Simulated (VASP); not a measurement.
# TiSi (Cmmm) in VASP: further runs

The runs below take TiSi through RPA correlation energy, equation of state, with PBE, LDA.

All numbers are computed with VASP 6.6.1; they aren't measurements. Logs are shortened: lines on timing, memory, paths and dates and some standing lists are left out, and cuts for length are marked.

## Step 1: Starting point

It takes space group Cmmm (No. 65, orthorhombic). The conventional cell has a = 3.603 Å, b = 4.016 Å, c = 3.796 Å, α = 90.00°, β = 90.00°, γ = 90.00°. Ti (site symmetry mmm) has 8 Si at 2.62 to 2.76 Å and 4 Ti at 2.70 Å as nearest neighbours. Si (site symmetry mmm) has 8 Ti at 2.62 to 2.76 Å and 4 Si at 2.70 Å as nearest neighbours.

The cell comes from a database or a generator and needn't be the stable form of this composition.

## Step 2: RPA correlation energy, PBE (volume scaled by 1.04)

Contents of POSCAR:

```
TiSi
1.0
    1.8400778197     -2.1454906694      0.0000000000
    1.8400778197      2.1454906694      0.0000000000
    0.0000000000      0.0000000000      3.8539915036
Ti Si
1 1
Direct
    0.5000000000      0.5000000000      0.0000000000
    0.0000000000      0.0000000000      0.5000000000
```

Contents of INCAR.step1:

```
SYSTEM = TiSi
PREC = Accurate ; ENCUT = 350
EDIFF = 1E-8 ; ISMEAR = 0
SIGMA = 0.05 ; LREAL = .False.
LASPH = .True. ; NELM = 60
ALGO = Normal ; LWAVE = .True.
LCHARG = .False. ; GGA = PE
```

Contents of INCAR.step2:

```
SYSTEM = TiSi
PREC = Accurate ; ENCUT = 350
EDIFF = 1E-8 ; ISMEAR = 0
SIGMA = 0.05 ; LREAL = .False.
LASPH = .True. ; NELM = 1
ALGO = EIGENVAL ; LWAVE = .False.
LCHARG = .False. ; GGA = PE
LHFCALC = .True. ; AEXX = 1.0
ALDAC = 0.0 ; AGGAC = 0.0
ISTART = 1 ; PRECFOCK = Fast
```

Contents of INCAR.step3:

```
SYSTEM = TiSi
PREC = Accurate ; ENCUT = 350
EDIFF = 1E-8 ; ISMEAR = 0
SIGMA = 0.05 ; LREAL = .False.
LASPH = .True. ; NELM = 1
ALGO = Exact ; LWAVE = .True.
LCHARG = .False. ; GGA = PE
NBANDS = 469 ; LOPTICS = .True.
ISTART = 1
```

Contents of INCAR.step4:

```
SYSTEM = TiSi
PREC = Accurate ; ENCUT = 350
EDIFF = 1E-8 ; ISMEAR = 0
SIGMA = 0.05 ; LREAL = .False.
LASPH = .True. ; NELM = 60
ALGO = ACFDT ; LWAVE = .False.
LCHARG = .False. ; GGA = PE
NBANDS = 469 ; ENCUTGW = 250
NOMEGA = 12 ; ISTART = 1
PRECFOCK = Fast
```

Contents of KPOINTS:

```
regular mesh
0
Gamma
  4 4 3
  0 0 0
```

Potentials or basis: VASP PAW PBE potentials, release 64 (Ti_sv_GW, Si_GW).

Command:

```sh
> cat potpaw_PBE.64/Ti_sv_GW/POTCAR potpaw_PBE.64/Si_GW/POTCAR > POTCAR
> cp INCAR.step1 INCAR
> mpirun -np 1 vasp_std > vasp.out
> cp INCAR.step2 INCAR
> mpirun -np 1 vasp_std > vasp.out
> cp INCAR.step3 INCAR
> mpirun -np 1 vasp_std > vasp.out
> cp INCAR.step4 INCAR
> mpirun -np 1 vasp_std > vasp.out
```

OUTCAR:

```text
SYSTEM = TiSi
   PREC = Accurate
   ENCUT = 350
   EDIFF = 1E-8
   ISMEAR = 0
   LREAL = .False.
   LASPH = .True.
   NELM = 60
   GGA = PE
   ENCUTGW = 250
   ISTART = 1
   PRECFOCK = Fast

 ion  position               nearest neighbor table
   1  0.500  0.500  0.000-   2 2.66   2 2.66   2 2.66   2 2.66   2 2.88   2 2.88   2 2.88   2 2.88

   2  0.000  0.000  0.500-   1 2.66   1 2.66   1 2.66   1 2.66   1 2.88   1 2.88   1 2.88   1 2.88

  LATTYP: Found a base centered orthorhombic cell.
 ALAT       =     3.6801556394
 B/A-ratio  =     1.1659782246
 C/A-ratio  =     1.0472360088

  Lattice vectors:

 A1 = (   1.8400778197,  -2.1454906694,   0.0000000000)
 A2 = (   1.8400778197,   2.1454906694,   0.0000000000)
 A3 = (   0.0000000000,   0.0000000000,   3.8539915036)

Analysis of symmetry for initial positions (statically):
=====================================================================
 Subroutine PRICEL returns:
 Original cell was already a primitive cell.

 Routine SETGRP: Setting up the symmetry group for a
 base centered orthorhombic supercell.

 Subroutine GETGRP returns: Found  8 space group operations
 (whereof  8 operations were pure point group operations)
 out of a pool of  8 trial point group operations.

The static configuration has the point symmetry D_2h.

Analysis of symmetry for dynamics (positions and initial velocities):
=====================================================================
 Subroutine PRICEL returns:
 Original cell was already a primitive cell.

 Routine SETGRP: Setting up the symmetry group for a
 base centered orthorhombic supercell.

 Subroutine GETGRP returns: Found  8 space group operations
 (whereof  8 operations were pure point group operations)
 out of a pool of  8 trial point group operations.

The dynamic configuration has the point symmetry D_2h.

 Subroutine INISYM returns: Found  8 space group operations
 (whereof  8 operations are pure point group operations),
 and found     1 'primitive' translations

----------------------------------------------------------------------------------------

                                     Primitive cell

  volume of cell :      30.4301

  direct lattice vectors                    reciprocal lattice vectors
     1.840077820 -2.145490669  0.000000000     0.271727638 -0.233046924  0.000000000
     1.840077820  2.145490669  0.000000000     0.271727638  0.233046924  0.000000000
     0.000000000  0.000000000  3.853991504     0.000000000  0.000000000  0.259471252

  length of vectors
     2.826484848  2.826484848  3.853991504     0.357975946  0.357975946  0.259471252

  position of ions in fractional coordinates (direct lattice)
     0.500000000  0.500000000  0.000000000
     0.000000000  0.000000000  0.500000000

  ion indices of the primitive-cell ions
   primitive index   ion index
                 1           1
                 2           2

----------------------------------------------------------------------------------------

 KPOINTS: regular mesh

Automatic generation of k-mesh.
 Grid dimensions read from file:
 generate k-points for:    4    4    3

 Generating k-lattice:

  Cartesian coordinates                     Fractional coordinates (reciprocal lattice)
     0.067931910 -0.058261731  0.000000000     0.250000000  0.000000000  0.000000000
     0.067931910  0.058261731  0.000000000     0.000000000  0.250000000  0.000000000
     0.000000000  0.000000000  0.086490417     0.000000000  0.000000000  0.333333333

  Length of vectors
     0.089493987  0.089493987  0.086490417

  Shift w.r.t. Gamma in fractional coordinates (k-lattice)
     0.000000000  0.000000000  0.000000000

 Subroutine IBZKPT returns following result:
 ===========================================

 Found     14 irreducible k-points:

 Following reciprocal coordinates:
            Coordinates               Weight
  0.000000  0.000000  0.000000      1.000000
  0.250000  0.000000  0.000000      4.000000
  0.500000  0.000000  0.000000      2.000000
  0.250000  0.250000  0.000000      2.000000
  0.500000  0.250000  0.000000      4.000000
 -0.250000  0.250000  0.000000      2.000000
  0.500000  0.500000  0.000000      1.000000
  0.000000  0.000000  0.333333      2.000000
  0.250000  0.000000  0.333333      8.000000
  0.500000  0.000000  0.333333      4.000000
  0.250000  0.250000  0.333333      4.000000
  0.500000  0.250000  0.333333      8.000000
 -0.250000  0.250000  0.333333      4.000000
  0.500000  0.500000  0.333333      2.000000
   k-points           NKPTS =     14   k-points in BZ     NKDIM =     48   number of bands    NBANDS=    469
   number of dos      NEDOS =    301   number of ions     NIONS =      2
   total plane-waves  NPLWV =   7776
   dimension x,y,z NGX =    18 NGY =   18 NGZ =   24
   dimension x,y,z NGXF=    36 NGYF=   36 NGZF=   48
   ions per type =               1   1
   NGX,Y,Z   is equivalent  to a cutoff of  10.59, 10.59, 10.35 a.u.
   NGXF,Y,Z  is equivalent  to a cutoff of  21.17, 21.17, 20.71 a.u.
 SYSTEM =  TiSi
   PREC   = accura    normal or accurate (medium, high low for compatibility)
   ISTART =      1    job   : 0-new  1-cont  2-samecut
   ICHARG =      0    charge: 1-file 2-atom 10-const
   ISPIN  =      1    spin polarized calculation?
   LNONCOLLINEAR =      F non collinear calculations
   LSORBIT =      F    spin-orbit coupling
   LASPH  =      T    aspherical Exc in radial PAW
   ENCUT  =  350.0 eV  25.72 Ry    5.07 a.u.   4.31  4.31  5.88*2*pi/ulx,y,z
   NELM   =     60;   NELMIN=  2; NELMDL=  0     # of ELM steps
   EDIFF  = 0.1E-07   stopping-criterion for ELM
   LREAL  =      F    real-space projection
   EDIFFG = 0.1E-06   stopping-criterion for IOM
   NSW    =      0    number of steps for IOM
   IBRION =     -1    ionic relax: 0-MD 1-quasi-New 2-CG
   NFREE  =      0    steps in history (QN), initial steepest desc. (CG)
   ISIF   =      0    stress and relaxation
   ISYM   =      3    0-nonsym 1-usesym 2-fastsym
   POTIM  = 0.5000    time-step for ionic-motion
   TEBEG  =    0.0;   TEEND  =   0.0 temperature during run
   PSTRESS=    0.0 pullay stress
   NELECT =      16.0000    total number of electrons
   NUPDOWN=      -1.0000    fix difference up-down
   EMIN   =  10.00;   EMAX   =-10.00  energy-range for DOS
   EFERMI =   0.00;   METHOD = LEGACY
   ISMEAR =     0;   SIGMA  =   0.05  broadening in eV -4-tet -1-fermi 0-gaus
   EFERMI_NEDOS =   21; number of points for ismear=-14 and -15
   IALGO  =     38    algorithm
   IMIX   =      4    mixing-type and parameters
     AMIX     =   0.40;   BMIX     =  1.00
     AMIX_MAG =   1.60;   BMIX_MAG =  1.00
  volume/ion in A,a.u.               =      15.22       102.68
  Fermi-wavevector in a.u.,A,eV,Ry     =   1.321337  2.496965 23.754844  1.745932
  Thomas-Fermi vector in A             =   2.451098
   LORBIT       =      0    0 simple, 1 ext, 2 COOP (PROOUT), +10 PAW based schemes
   GGA     = PE    functional components
   LHFCALC =     T    Hartree Fock is set to
   PRECFOCK=fast      Normal, Fast or Accurate (Low or Medium for compatibility)
   ENCUT4O =  -1.0   cutoff for four orbital integrals eV
   NKREDX  =     1    reduce k-point grid by
   NKREDY  =     1    reduce k-point grid by
   NKREDZ  =     1    reduce k-point grid by
   AEXX    =    1.0000 exact exchange contribution
   HFSCREEN=    0.0000 screening length (either q_TF or 0.3 A-1)
   HFSCREENC=   0.0000 screening length for correlation (either q_TF or 0.3 A-1)
   ENCUTFOCK=  -1.0 apply spherical cutoff to Coloumb kernel
   IVDW    =     0    specifies the selected vdW correction
   LEPSILON=     F    determine dielectric tensor
   LRPA    =     F    only Hartree local field effects (RPA)
   LRPAFORCE           =     F    calculate RPA forces
   ENCUTGW             = 250.0    cutoff for response function in eV
   ENCUTGWSOFT         = 200.0    soft cutoff for Coulomb kernel in GW response function in eV
   ENCUTLF             =  -1.0    cutoff for local field effects
   NELMGW              =     1    number of iterations in solving QP/BSE equation
   NELMHF              =     1    number of iterations in the inner HF iteration
   NKREDLFX            =     1    NKREDLFY  =   1   NKREDLFZ  =   1
 non-spin polarized calculation
 Gauss-broadening in eV      SIGMA  =   0.05
  energy-cutoff  :      350.00
  volume of cell :       30.43
 maximum number of plane-waves:       469
 NGX is ok and might be reduce to    18
  NGX = 10; NGY = 10; NGZ = 14
   NGX =  9   NGY =  9   NGZ = 11
 maximum number of plane-waves:       288

      cutoff energy     smooth cutoff   RPA   correlation   Hartree contr. to MP2
---------------------------------------------------------------------------------
            250.000           200.000      -28.8915275846    -1746.9484230526
            238.095           190.476      -28.6896743762    -1746.6981808979
            226.757           181.406      -28.4772070365    -1746.4317082199
            215.959           172.768      -28.2546795034    -1746.1493795344
            205.676           164.541      -28.0228843743    -1745.8514397815
            195.882           156.705      -27.7798796572    -1745.5347004935
            186.554           149.243      -27.5301702152    -1745.2048090025
            177.670           142.136      -27.2727468602    -1744.8604062119
  linear regression
  converged value                          -31.2899255517    -1750.0559516760
```

Run time: 11 min. Hardware: 1 thread of AMD EPYC 9R45 (Zen 5), shared host; peak memory 0.33 GiB.

The run converged, but a check on its numbers failed (symmetry, net force, bounds or a known fault of this set-up), so they aren't taken as properties of the crystal.

Caveat: the k mesh is coarse (spacing up to 0.56 Å⁻¹), so the values aren't converged; the cutoff lies under the usual one of these potentials, so the numbers hold a large basis-set error; the ground state has no gap, which makes the many-body step unreliable.

(Part 1 of 2 ends here.)
